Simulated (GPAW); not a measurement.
WO3: single point with PBE

The system is WO3.

```
W O
1.0
     5.09098    0.00000    0.00000
     0.00000    5.30310    0.00000
     0.00000    0.00000    3.93480
W O
2 6
Direct
  0.00000 0.50000 0.06640
  0.50000 0.00000 0.93360
  0.00000 0.50000 0.50600
  0.50000 0.00000 0.49400
  0.25000 0.25000 0.00000
  0.75000 0.25000 0.00000
  0.75000 0.75000 0.00000
  0.25000 0.75000 0.00000
```

The cell isn't the ideal one: strain = -0.04.

| Item | Value |
| --- | --- |
| Program | GPAW 26.7.0 |
| Task | single point |
| Functional | PBE |
| Potentials or basis | GPAW PAW data sets (gpaw-data 1.2.1) |
| Cutoff | 800 eV |
| Basis | pw |
| k mesh | 4 × 4 × 5 |
| Occupations | fermi-dirac, width 0.05 eV |
| Spin | no spin polarisation |
| Maxiter | 150 |

The pressure is 18.6 GPa, the largest force is 1.057 eV/Å and the band gap on the k mesh is 0.65 eV, indirect (least direct gap 0.66 eV).

Forces in eV/Å, atoms in the order of the input:
```
W    0.000  0.000  0.103
W    0.000  0.000 -0.103
O    0.000  0.000  1.057
O    0.000  0.000 -1.057
O    0.000  0.000  0.000
O    0.000  0.000  0.000
O    0.000  0.000  0.000
O    0.000  0.000  0.000
```

Stress tensor (GPa, compression positive):
```
24.75  0.00  0.00
 0.00 19.28  0.00
 0.00  0.00 11.89
```

Levels at points of the mesh, in eV from the valence-band top:
```tsv
k point	band 30	band 31	band 32	band 33	band 34	band 35
(0.00, 0.00, 0.00)	-1.39	-1.02	-0.01	0.65	1.71	1.74
(0.00, 0.50, 0.00)	-1.99	-0.74	-0.74	3.46	3.46	3.71
(0.50, 0.00, 0.00)	-1.99	-1.03	-1.03	3.38	3.38	3.78
(0.50, 0.50, 0.00)	-1.63	-1.56	-1.56	1.88	1.88	4.42
```

Run time: 2.8 min on 1 thread of Arm Neoverse V2, with other jobs on the host, peak memory 0.36 GiB.

Caveat: the density grid can change from cell to cell, which puts small steps into energies and stress; spin-orbit coupling is left out, which moves the levels of the heavy elements; an odd mesh through Γ misses points on the zone boundary, where band edges often lie; the cell was measured hot, at 1200 K; forces of over 1 eV/Å show positions far from the minimum, so gaps and moduli don't describe the material at rest.
